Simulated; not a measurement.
This script for the orbital character of the bands of Se, space group Fd-3m with the DFT code, driven from Python holds a mistake.

`fatbands.py`
```python
# -*- coding: utf-8 -*-
'''Fat bands of Se at high-symmetry points.'''

from collections import Counter
from pathlib import Path
import json

import dft as az
import pandas as pd


def main():
    lattice = az.Lattice.of(
        [0.0, 3.12557, 3.12557],
        [3.12557, 0.0, 3.12557],
        [3.12557, 3.12557, 0.0],
    )
    sites = [
        ('Se', [0.5, 0.5, 0.5]),
        ('Se', [0.75, 0.75, 0.75]),
    ]
    crystal = az.Crystal(lattice=lattice)
    for symbol, position in sites:
        crystal = crystal.atom(symbol, position)

    points = {'K': (0.375, 0.375, 0.75), 'G': (0.0, 0.0, 0.0), 'L': (0.5, 0.5, 0.5), 'W': (0.5, 0.25, 0.75), 'X': (0.5, 0.0, 0.5)}
    base = (
        crystal.calculation()
        .functional('lda')
        .basis(420)
        .kpoints(density=2.8)
        .occupations('Fixed')
        .band_structure(list(points.values()), intervals=1)
        .fat_bands()
    )
    out = base.run(events_out='events.ndjson')
    rep = out.report
    with open('events.ndjson') as stream:
        kinds = Counter(json.loads(line)['event'] for line in stream)
    print('events:', {kind: kinds[kind] for kind in ('scf_iter', 'scf_done', 'notice', 'finished')})
    file = Path(out.write_results('results')) / 'fatbands.tsv'
    names = file.read_text().splitlines()[0].lstrip('# ').split('\t')
    table = pd.read_csv(file, sep='\t', comment='#', names=names)
    near = table[table.e_minus_ef.abs() < 4]
    for ik, label in enumerate(points):
        print(label)
        for _, row in near[near.ik == ik].iterrows():
            main = row[names[4:]].astype(float).nlargest(2)
            print(f'   band {int(row.band):3d} {row.e_minus_ef:7.3f} eV  ' + ', '.join(f'{k} {v:.2f}' for k, v in main.items()))


if __name__ == '__main__':
    main()
```

```console
$ python fatbands.py
RunWarning: iter 1: σ=0 fill of 16 bands saw a band overlap (occupied 6.0395 eV > unoccupied 5.0212 eV) — on an unconverged iterate often a transient of an unconverged empty band; one that stands at [...]
RunWarning: a fill by count may have filled part of one level: at k-index 0 the highest filled band, 5.008203 eV, and the lowest empty band, 5.008203 eV, stand 8.882e-16 eV apart, within the solve's [...]
RunWarning: the bands overlap at the fill by count (16 filled at each k-point of a channel): the highest filled level, 6.026980 eV at k-index 2, stands 1.0188 eV over the lowest empty one, 5.008203 [...]
events: {'scf_iter': 6, 'scf_done': 1, 'notice': 5, 'finished': 1}
K
   band  14  -2.411 eV  se0_l1_4P 0.44, se1_l1_4P 0.44
   band  15  -0.901 eV  se0_l1_4P 0.44, se1_l1_4P 0.44
   band  16   1.421 eV  se0_l1_4P 0.49, se1_l1_4P 0.49
   band  17   1.467 eV  se0_l1_4P 0.45, se1_l1_4P 0.45
G
   band  12  -3.714 eV  se0_l1_4P 0.50, se1_l1_4P 0.50
   band  13  -3.714 eV  se0_l1_4P 0.50, se1_l1_4P 0.50
   band  14  -3.714 eV  se0_l1_4P 0.50, se1_l1_4P 0.50
   band  15  -1.019 eV  se0_l1_4P 0.49, se1_l1_4P 0.49
   band  16  -1.019 eV  se0_l1_4P 0.49, se1_l1_4P 0.49
   band  17  -1.019 eV  se0_l1_4P 0.49, se1_l1_4P 0.49
   band  18   3.849 eV  se0_l0_4S 0.00, se1_l0_4S 0.00
L
   band  15   0.074 eV  se0_l1_4P 0.48, se1_l1_4P 0.48
   band  16   0.074 eV  se0_l1_4P 0.48, se1_l1_4P 0.48
   band  17   1.541 eV  se0_l1_4P 0.46, se1_l1_4P 0.46
W
   band  14  -1.393 eV  se0_l1_4P 0.44, se1_l1_4P 0.44
   band  15  -1.393 eV  se0_l1_4P 0.44, se1_l1_4P 0.44
   band  16   1.252 eV  se0_l1_4P 0.45, se1_l1_4P 0.45
   band  17   1.252 eV  se0_l1_4P 0.45, se1_l1_4P 0.45
X
   band  14  -2.245 eV  se0_l1_4P 0.44, se1_l1_4P 0.44
   band  15  -2.245 eV  se0_l1_4P 0.44, se1_l1_4P 0.44
   band  16   2.030 eV  se0_l1_4P 0.50, se1_l1_4P 0.50
   band  17   2.030 eV  se0_l1_4P 0.50, se1_l1_4P 0.50
```
(Warnings from the package without file and line, shortened.)

No error stopped it. What is wrong with the input all the same?

The fault: fixed occupations, though the bands overlap at this level of theory. The correction:

```diff
--- before
+++ after
@@ -31,3 +31,3 @@
         .kpoints(density=2.8)
-        .occupations('Fixed')
+        .occupations('fermi_dirac', width=0.1)
         .band_structure(list(points.values()), intervals=1)
```

The mended script runs so:

Running `python fatbands.py` prints:
```text
events: {'scf_iter': 6, 'scf_done': 1, 'notice': 2, 'finished': 1}
K
   band  14  -2.186 eV  se0_l1_4P 0.44, se1_l1_4P 0.44
   band  15  -0.678 eV  se0_l1_4P 0.44, se1_l1_4P 0.44
   band  16   1.644 eV  se0_l1_4P 0.49, se1_l1_4P 0.49
   band  17   1.691 eV  se0_l1_4P 0.45, se1_l1_4P 0.45
G
   band  12  -3.490 eV  se0_l1_4P 0.50, se1_l1_4P 0.50
   band  13  -3.490 eV  se0_l1_4P 0.50, se1_l1_4P 0.50
   band  14  -3.490 eV  se0_l1_4P 0.50, se1_l1_4P 0.50
   band  15  -0.794 eV  se0_l1_4P 0.49, se1_l1_4P 0.49
   band  16  -0.794 eV  se0_l1_4P 0.49, se1_l1_4P 0.49
   band  17  -0.794 eV  se0_l1_4P 0.49, se1_l1_4P 0.49
L
   band  15   0.298 eV  se0_l1_4P 0.48, se1_l1_4P 0.48
   band  16   0.298 eV  se0_l1_4P 0.48, se1_l1_4P 0.48
   band  17   1.763 eV  se0_l1_4P 0.46, se1_l1_4P 0.46
W
   band  14  -1.169 eV  se0_l1_4P 0.44, se1_l1_4P 0.44
   band  15  -1.169 eV  se0_l1_4P 0.44, se1_l1_4P 0.44
   band  16   1.476 eV  se0_l1_4P 0.45, se1_l1_4P 0.45
   band  17   1.476 eV  se0_l1_4P 0.45, se1_l1_4P 0.45
X
   band  14  -2.020 eV  se0_l1_4P 0.44, se1_l1_4P 0.44
   band  15  -2.020 eV  se0_l1_4P 0.44, se1_l1_4P 0.44
   band  16   2.252 eV  se0_l1_4P 0.50, se1_l1_4P 0.50
   band  17   2.252 eV  se0_l1_4P 0.50, se1_l1_4P 0.50
```

Notes:
- The computed bands are complete only to about 5.7 eV above the Fermi level.
- For a metal this k-point mesh is coarse: on a finer one energies can move by several to tens of meV an atom and pressures by half a GPa or more, differences at one mesh by less.
- This isn't the structure that Se takes at ambient conditions.
- Levels are Kohn-Sham eigenvalues on this mesh, without spin-orbit coupling.
- Energies are less the Fermi level and bands count from 0. Only the largest channels are printed, equivalent atoms hold more, and in degenerate sets the split between sites is arbitrary; shells that the potentials lack have no channel.
- Wall time of the script: 2.2 s on 1 thread of Arm Neoverse V1, on a shared host, peak memory 0.37 GiB.

(A comment or docstring line of the script was reworded after the run, the code is as it ran; lines on the test bed's own set-up are left out of the output.)
